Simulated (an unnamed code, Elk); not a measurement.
Code against code: Be (P6_3/mmc)

```
Be
1.0
     2.28530    0.00000    0.00000
    -1.14265    1.97913    0.00000
     0.00000    0.00000    3.58420
Be
2
Direct
  0.33333 0.66667 0.25000
  0.66667 0.33333 0.75000
```

Cell and positions are as listed in the database, not relaxed. Both programs use PBEsol, scalar-relativistic bands, a 14×14×8 mesh for the density and a 24×24×12 mesh for the levels. Elk 11.2.3 with local patches: APW+lo, RKmax 7.5, extra and conduction local orbitals on the fine mesh. The unnamed code: LAPW with a basis error target of 1 meV/atom.

Problem. How do the interband spectra along x compare, as means of ε₂ over windows of 3 eV (independent particles; Gaussian lines of σ = 0.15 eV in the unnamed code, Lorentzian lines of half width 0.11 eV in Elk)?

Solution. 

```
window (eV)    Elk  unnamed  unnamed/Elk
     3 to 6  14.80   15.20        1.03
     6 to 9   3.50    3.36        0.96
    9 to 12   1.09    1.04        0.95
   12 to 15   0.54    0.51        0.94
   15 to 18   0.35    0.34        0.96
   18 to 21   0.23    0.22        0.96
   21 to 24   0.14    0.14        0.95
   24 to 27   0.09    0.08           –
```

Lorentzian tails move some weight between windows, most of all next to a gap or a strong peak.

Keep in mind: these sums move with the mesh, by several per cent and more for small sheets; Fermi surface not resolved by the mesh.

Wall-clock with 2 atoms in the input: PBEsol band structure in the unnamed code, 19 s, on one thread of Intel Xeon 6975P-C (Granite Rapids). Time covers all that its run computed. The hosts were shared with other jobs. The unnamed code was a development build.
